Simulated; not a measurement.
# MoCl3: one geometry, two states

An SCF can end in more than one state. Here MoCl3, a crystal from a database, its volume scaled a little, is run from each state found earlier: which lies lowest, and what else changes?

Program: an electronic-structure code. Level of theory: DFT, PBE, plane waves, PAW. These are calculated values, not measurements.

## Step 1: Geometry

The structure is monoclinic, space group C2/m (No. 12). Conventional cell: a = 6.017 Å, b = 9.626 Å, c = 6.224 Å, α = 90.00°, β = 108.13°, γ = 90.00°. Around Mo (site symmetry 2) lie 6 Cl at 2.37 to 2.50 Å and 1 Mo at 2.73 Å. Cl (site symmetry 1) is surrounded by 2 Mo at 2.41 to 2.50 Å. Around Cl (site symmetry m) lie 2 Mo at 2.37 Å.

Its coordinates follow in the input file.

The states: A, Mo1 up, Mo2 down (collinear spin); B, no atom with a moment over 0.3 μB (no spin polarisation). Each run reads its own saved solution as saved_state.

## Step 2: Run from state A

Input file input.yaml:

```yaml
crystal:
  lattice:
    - [3.00865224, 4.81275707, 0.0]
    - [3.00865224, -4.81275707, 0.0]
    - [4.08040805, 0.0, -5.91489573]
  atoms:
    - { symbol: Mo, position: [0.1417, 0.8583, 0.0], spin: 2.0 }
    - { symbol: Mo, position: [0.8583, 0.1417, 0.0], spin: 2.0 }
    - { symbol: Cl, position: [0.672, 0.332, 0.777] }
    - { symbol: Cl, position: [0.668, 0.328, 0.223] }
    - { symbol: Cl, position: [0.328, 0.668, 0.223] }
    - { symbol: Cl, position: [0.332, 0.672, 0.777] }
    - { symbol: Cl, position: [0.008, 0.008, 0.726] }
    - { symbol: Cl, position: [0.992, 0.992, 0.274] }
  symmetry: { detect: false, time_reversal: true }
kpoints:
  mp_grid: { grid: [4, 4, 3], shift: [0, 0, 0] }
  band_path:
    path:
      - [0.0, 0.0, 0.0]
      - [-0.5, 0.5, 0.0]
      - [-0.5, 0.5, -0.5]
      - [0.0, 0.0, -0.5]
      - [0.0, 0.0, 0.0]
      - [0.0, 0.5, 0.0]
      - [0.0, 0.0, 0.0]
      - [0.0, 0.5, 0.5]
    npoints: 8
magnetization:
  spin_polarized: true
scf:
  occupations: { method: fermi_dirac }
  lower_state_search: "off"
  max_iter: 200
hamiltonian:
  pseudopotentials: { kind: paw }
  xc: pbe
basis:
  ecutwfc: 420
  fft_grid_basis: typed
output:
  forces: true
  stress: true
  eigenvalues: true
  bader: true
  populations: true
  elf: true
  write_potential: true
  volumetric_format: npy
  dos:
    e_range: [-12, 8]
    de: 0.05
    projected: { site_lists: { Cl: [Cl], Mo: [Mo] } }
checkpoint:
  read: saved_state
```

Standard output (excerpt; [...] marks lines left out):

```text
Warning: checkpoint.read: basis.xc_grid differs: saved 1, current 2 (points along each axis for each point of the dense box; where the key is left out runs that use forces, runs that use the stress, dielectric runs by a finite field, finite-displacement phonons, runs of [...]
Warning: RAYON_NUM_THREADS=1 ignored (pool sized by the plan → 1); use --threads N
[...]
Pseudopotentials: kind: paw
Pseudopotential: Mo, paw, valence charge 14, recommended cutoff 420 eV (normal), Mo.paw
Pseudopotential: Cl, paw, valence charge 7, recommended cutoff 420 eV (normal), Cl.paw
Functional definition: PBE
[...]
Crystal: 8 atoms, lattice volume = 171.294 Å³
Basis set: ecut = 420 eV, 3335 PW (Γ), exchange–correlation on 80×80×100 points (8 copies of the dense FFT grid, shifted against one another)
Bands: 45, of which v1, the nominal top of the filled ones, is band 35 counted from 1 (34 counted from 0)
Symmetry: 1 space group operations
k-points: 26 of 48 (time reversal used)
[...]
Starting moments: Σ|m| = 4 μB on 2 of 8 sites; this step starts from the density that it was given
[...]
SCF iter   1: F=—  HF=-16395.667288 eV  |F-HF|=—  |Δ(HF+E_count)|=         —  Δρ=2.19e-3 (↑2.03e-3 ↓2.19e-3)  dr2=1.11e-3  dr2_m=3.35e-3  M=0.000 μB ∫|m|=3.592 μB  β_m=0.30  ethr=2.00e-6  ⟨swp⟩=3.1  Hψ=15116  notcnv=0
[...]
spin=Collinear: Resta preconditioning applied to the charge; magnetization (m = ρ↑ − ρ↓) channel mixes plain (no charge-response kernel on spin).
[...]
spin-set hold released at iteration 6 (site moments contracting): the magnetisation degrees of freedom join the quasi-Newton model from the next iteration; the mixer history was flushed
[...]
WARN: the starting moments were not kept: 1 of 2 ended reversed and 1 kept their direction, counting a site from 0.1 of the cell's largest site moment. The largest reversed, site 1 (counted from 0, in the order of the report's site_moments_mub), started with +2.0 μB and closes at -1.2e0 [...]
Absolute magnetization: 3.5875 μB (∫|ρ↑−ρ↓|, with the PAW one-centre terms)
Spin contamination: 1.4393 ħ² per cell (⟨S²⟩ above its minimum at these occupations)
[...]
Free energy (F): -16395.775419 eV
[...]
E sigma→0 (E₀):  -16395.773506 eV
Entropy (-TS):   -0.003827 eV (-0.478 meV/atom)
Fermi energy:    7.519955 eV
[...]
--- Forces (eV/Å), atoms counted from 1 ---
  atom   1  Mo     0.00000069    -0.72175216     0.00000021
  atom   2  Mo    -0.00000101     0.72167351    -0.00000020
  atom   3  Cl    -0.72995865    -0.40764512     0.23920066
  atom   4  Cl     0.72995694    -0.40764488    -0.23920198
  atom   5  Cl     0.72998509     0.40767178    -0.23920216
  atom   6  Cl    -0.72998308     0.40767137     0.23920368
  atom   7  Cl     0.35870783    -0.00001149    -0.07937477
  atom   8  Cl    -0.35870828    -0.00001026     0.07937490
[...]
--- Stress (GPa, compression-positive) ---
        1.201046      -0.000001      -2.624216
       -0.000001       5.335841      -0.000003
       -2.624217      -0.000003       3.876444
  P = ⅓ Tr σ = 3.4711 GPa (34.711 kbar)
--- Band table (eV; the first three rows and the last of 52) ---
[...]
--- Löwdin populations: 8 sites ---
  site symbol       q [e]    m [muB]
     0     Mo     13.3031     1.6231
     1     Mo     13.3032    -1.6231
     2     Cl      7.2064     0.0178
     3     Cl      7.2064     0.0178
     4     Cl      7.2064    -0.0178
     5     Cl      7.2064    -0.0178
     6     Cl      7.0966    -0.0000
     7     Cl      7.0966    -0.0000
  spilling = 0.005354 (of n_electrons = 70.000000)
--- Bader charges: 8 sites ---
  site symbol  charge [e]  shift [e]    m [muB]
     0     Mo      1.4867     0.0007     1.5100
     1     Mo      1.4867     0.0007    -1.5099
     2     Cl     -0.5126     0.0002     0.0211
     3     Cl     -0.5126     0.0002     0.0211
     4     Cl     -0.5126     0.0002    -0.0211
     5     Cl     -0.5126     0.0002    -0.0211
     6     Cl     -0.4615     0.0002     0.0000
     7     Cl     -0.4615     0.0002     0.0000
  estimated error of the sums over rays = 1.5e-4 e
```

Run time: 88 s. Hardware: 1 thread of an x86-64 CPU, shared host; peak memory 0.82 GiB.

## Step 3: State A: levels and charges

States per cell by energy window, from dos.tsv and pdos.tsv (tetrahedra; eV from the Fermi level):

```
from    to  total    up  down  Cl p  Mo d
-7.0  -6.0   5.75  2.87  2.87  4.23  1.12
-6.0  -5.0   9.31  4.66  4.66  7.22  1.70
-5.0  -4.0   8.62  4.30  4.30  7.14  1.21
-4.0  -3.0   8.11  4.05  4.05  7.27  0.67
-3.0  -2.0   4.24  2.12  2.12  3.99  0.20
-2.0  -1.0   2.65  1.32  1.32  0.69  1.89
-1.0   0.0   3.35  1.67  1.67  0.92  2.37
 0.0   1.0   4.00  2.00  2.00  0.55  3.33
 1.0   2.0   4.19  2.09  2.09  1.11  2.80
 2.0   3.0   5.56  2.78  2.78  1.69  3.38
 3.0   4.0   0.25  0.13  0.13  0.09  0.14
```

On the mesh the valence top lies at -0.60 eV and the conduction bottom at 0.62 eV on this scale.

By element, from the tables in the log (a charge is positive for electrons lost): Löwdin charges also hold the electrons that the projection spills.

```
element  atoms  Bader charge (e)  Bader volume (Å³)  Löwdin charge (e)  Bader moment, size (μB)
     Mo      2             +1.49               13.3              +0.70                     1.51
     Cl      6    -0.51 to -0.46       23.6 to 24.3     -0.21 to -0.10             0.00 to 0.02
```

Löwdin charges rest on a small set of atomic orbitals that misses 0.5 % of the electrons, so they need not add up to the cell's charge and can differ from Bader's even in sign.

The main site moments: Mo1 up, Mo2 down.

## Step 4: State B: the run

input.yaml, as its differences from that of step 2:

```diff
@@ -6,4 +6,4 @@
   atoms:
-    - { symbol: Mo, position: [0.1417, 0.8583, 0.0], spin: 2.0 }
-    - { symbol: Mo, position: [0.8583, 0.1417, 0.0], spin: 2.0 }
+    - { symbol: Mo, position: [0.1417, 0.8583, 0.0] }
+    - { symbol: Mo, position: [0.8583, 0.1417, 0.0] }
     - { symbol: Cl, position: [0.672, 0.332, 0.777] }
@@ -14,18 +14,6 @@
     - { symbol: Cl, position: [0.992, 0.992, 0.274] }
-  symmetry: { detect: false, time_reversal: true }
 kpoints:
   mp_grid: { grid: [4, 4, 3], shift: [0, 0, 0] }
-  band_path:
-    path:
-      - [0.0, 0.0, 0.0]
-      - [-0.5, 0.5, 0.0]
-      - [-0.5, 0.5, -0.5]
-      - [0.0, 0.0, -0.5]
-      - [0.0, 0.0, 0.0]
-      - [0.0, 0.5, 0.0]
-      - [0.0, 0.0, 0.0]
-      - [0.0, 0.5, 0.5]
-    npoints: 8
 magnetization:
-  spin_polarized: true
+  spin_polarized: false
 scf:
```

Standard output (excerpt; [...] marks lines left out):

```text
Warning: checkpoint.read: basis.xc_grid differs: saved 1, current 2 (points along each axis for each point of the dense box; where the key is left out runs that use forces, runs that use the stress, dielectric runs by a finite field, finite-displacement phonons, runs of [...]
Warning: RAYON_NUM_THREADS=1 ignored (pool sized by the plan → 1); use --threads N
[...]
Pseudopotentials: kind: paw
Pseudopotential: Mo, paw, valence charge 14, recommended cutoff 420 eV (normal), Mo.paw
Pseudopotential: Cl, paw, valence charge 7, recommended cutoff 420 eV (normal), Cl.paw
Functional definition: PBE
[...]
Crystal: 8 atoms, lattice volume = 171.294 Å³
Basis set: ecut = 420 eV, 3335 PW (Γ), exchange–correlation on 80×80×100 points (8 copies of the dense FFT grid, shifted against one another)
Bands: 43, of which v1, the nominal top of the filled ones, is band 35 counted from 1 (34 counted from 0)
Symmetry: 4 space group operations
Space group: C2/m (ITA 12), of the structure as read, at distance tolerance 5.6e-5 Å
k-points: 17 of 48
[...]
  atom   5  Cl     0.73471562     0.36207683    -0.19626093
  atom   6  Cl    -0.73471562     0.36207683     0.19626093
  atom   7  Cl     0.53815967     0.00000000    -0.36837966
  atom   8  Cl    -0.53815967    -0.00000000     0.36837966
[...]
--- Stress (GPa, compression-positive) ---
        0.022936      -0.000000      -2.135575
       -0.000000       2.400917      -0.000000
       -2.135576      -0.000000       2.670210
  P = ⅓ Tr σ = 1.6980 GPa (16.980 kbar)
--- Band table (eV; the first three rows and the last of 17) ---
[...]
--- Löwdin populations: 8 sites ---
  site symbol       q [e]
     0     Mo     13.3590
     1     Mo     13.3590
     2     Cl      7.1941
     3     Cl      7.1941
     4     Cl      7.1941
     5     Cl      7.1941
     6     Cl      7.0648
     7     Cl      7.0648
  spilling = 0.005369 (of n_electrons = 70.000000)
--- Bader charges: 8 sites ---
  site symbol  charge [e]  shift [e]
     0     Mo      1.4609     0.0007
     1     Mo      1.4610     0.0007
     2     Cl     -0.5082     0.0002
     3     Cl     -0.5082     0.0002
     4     Cl     -0.5082     0.0002
     5     Cl     -0.5082     0.0002
     6     Cl     -0.4446     0.0003
     7     Cl     -0.4446     0.0003
  estimated error of the sums over rays = 1.9e-4 e
```

Run time: 49 s. Hardware: 1 thread of an x86-64 CPU, shared host; peak memory 0.47 GiB.

## Step 5: State B: levels and charges

Counts of states in windows (eV from the Fermi level; tetrahedra), total and projected:

```
from    to  total  Cl p  Mo d
-7.0  -6.0   5.24  3.89  0.99
-6.0  -5.0   9.06  7.03  1.64
-5.0  -4.0   8.99  7.43  1.29
-4.0  -3.0   8.10  7.26  0.67
-3.0  -2.0   4.62  4.37  0.21
-2.0  -1.0   2.00  0.50  1.45
-1.0   0.0   4.00  0.87  3.04
 0.0   1.0   4.00  0.69  3.21
 1.0   2.0   2.89  0.71  2.00
 2.0   3.0   6.95  2.12  4.24
 3.0   4.0   0.16  0.06  0.09
```

Gathered by element (positive charge: electrons given up): Löwdin charges also hold the electrons that the projection spills.

```
element  atoms  Bader charge (e)  Bader volume (Å³)  Löwdin charge (e)
     Mo      2             +1.46               13.5              +0.64
     Cl      6    -0.51 to -0.44       23.5 to 24.3     -0.19 to -0.07
```

Löwdin charges rest on a small set of atomic orbitals that misses 0.5 % of the electrons, so they need not add up to the cell's charge and can differ from Bader's even in sign.

## Step 6: Comparison

```
state  free energy (meV/atom)  largest site moment (μB)  size of the net moment (μB/cell)  gap (eV)  pressure (GPa)  largest force (eV/Å)  SCF cycles
    A                     0.0                      1.17                              0.00      1.22             3.5                  0.87          11
    B                    45.3                         –                                 –     metal             1.7                  1.62           5
```

**Reading.** State A lies lowest, 45.3 meV per atom under state B. They differ in kind: A is gapped, B is a metal. The atoms are far from rest (forces to 1.6 eV/Å), so order and character hold for this geometry alone. At the same volume their pressures differ by 1.8 GPa, the state with the larger moments having the higher pressure, so it wants the larger volume. Not all runs allow spin: where it is off, the gap in energy is mostly the cost of forbidding moments, not two ends of one search.

Keep in mind: the k mesh is coarse for a cell without a gap.
